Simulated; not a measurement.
NiI2:

```
I Ni
1.0
     1.94600    1.12352    6.54467
    -1.94600    1.12352    6.54467
     0.00000   -2.24705    6.54467
I Ni
2 1
Cartesian
  0.0000 0.0000 14.7255
  0.0000 0.0000 4.9085
  0.0000 0.0000 0.0000
```

Base run:

* Program: an electronic-structure code
* Functional: PBEsol
* Potentials or basis: all-electron LAPW, scalar-relativistic
* Cutoff: 224 eV
* Density cutoff: 895 eV
* Basis error allowed: 0.002 eV/atom
* k mesh: 8 × 8 × 8
* Occupations: fermi-dirac, width 0.05 eV
* Spin: collinear spin, ferromagnetic start
* Starting moments: [0.0, 0.0, 1.0] μB
* Hubbard terms: Ni d U = 6 eV

Its results: band gap on the k mesh 0.90 eV, indirect (least direct gap 1.26 eV); pressure -1.2 GPa; net moment 2.00 μB per cell; site moments I +0.18; Ni +1.51 μB; largest force 0.691 eV/Å.

Problem. The run is repeated on the same cell with these changes: hubbard terms from Ni d U = 6 eV to none. What comes out?

Solution. Band gap on the k mesh none (metal or under the smearing width); pressure -3.4 GPa; net moment 1.92 μB per cell; site moments I +0.26; Ni +1.24 μB; largest force 1.023 eV/Å.

The U term pushes filled and empty states of the shell apart.

Caveats: the magnetic state may not be the lowest (some runs); U is the effective U less J, on atomic orbitals that reach past the spheres (some runs); spin-orbit coupling is left out, which moves the levels of the heavy elements (some runs); semilocal functionals often make such compounds metallic where correlation or magnetic order opens a gap, which also shifts bond lengths (some runs); forces of over 1 eV/Å show positions far from the minimum, so gaps and moduli don't describe the material at rest (some runs).

A k mesh can miss the band edges.

Not every run made on this cell is shown here.

Of two timed runs behind this (inputs of 3 atoms), the shorter took 34 s of wall time and the longer 1.7 min, on 4 threads of Arm Neoverse V1. Launch command: `dft run input.yaml --threads 4 --pin off --max-ram 12288MiB --backend cpu --events-out ev --progress --plain --runs-dir out`. The hosts were shared, and the program was a development build.
